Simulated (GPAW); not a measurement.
Runs of GPAW 26.7.0 on Ti4S5. The cell holds a slab with vacuum, 9 atoms: a = 3.267 Å, b = 3.267 Å, c = 27.868 Å, α = 90.00°, β = 90.00°, γ = 120.00°. 

| level | potentials or basis | gap on the mesh (eV) | largest force (eV/Å) | work function (eV) |
| --- | --- | --- | --- | --- |
| LDA | the program's PAW data sets (release 1.2.1) made for this functional, pw | none | 2.03 | 6.30 |
| revPBE | the program's PAW data sets (release 1.2.1) made for this functional, pw | none | 2.12 | (b) |
| BEEF-vdW | GPAW PAW data sets (gpaw-data 1.2.1), pw | none | 2.13 | 6.40 |
| WC | PAW data sets generated in the run's folder for this functional, pw | none | (a) | 6.10 |
| vdW-DF-cx | GPAW PAW data sets (gpaw-data 1.2.1), pw | none | 2.03 | 6.19 |

Alike in all rows: task single point; no spin polarisation; cell the (0 0 1) slab of TiS, cut from the database cell, not relaxed; k mesh 9 × 9 × 1; cutoff (eV) 450; smearing fermi-dirac 0.05 eV.

**Question.** Fill in the values left out.

**Answer.** (a) 2.04; (b) 5.97.

Caveats: the PAW data sets were made with another functional, which shifts forces and pressure a little (some runs).

A gap of «none» marks a metal or a gap under the smearing width.

Wall times with 9 atoms in the input: LDA single point, 2.2 min; vdW-DF-cx single point, 2.3 min; WC single point, 2.3 min; revPBE single point, 2.3 min; BEEF-vdW single point, 2.6 min. They ran on one thread of Arm Neoverse V1. The times give a sense of scale, and aren't a controlled comparison. The hosts were shared, so the times are rough.
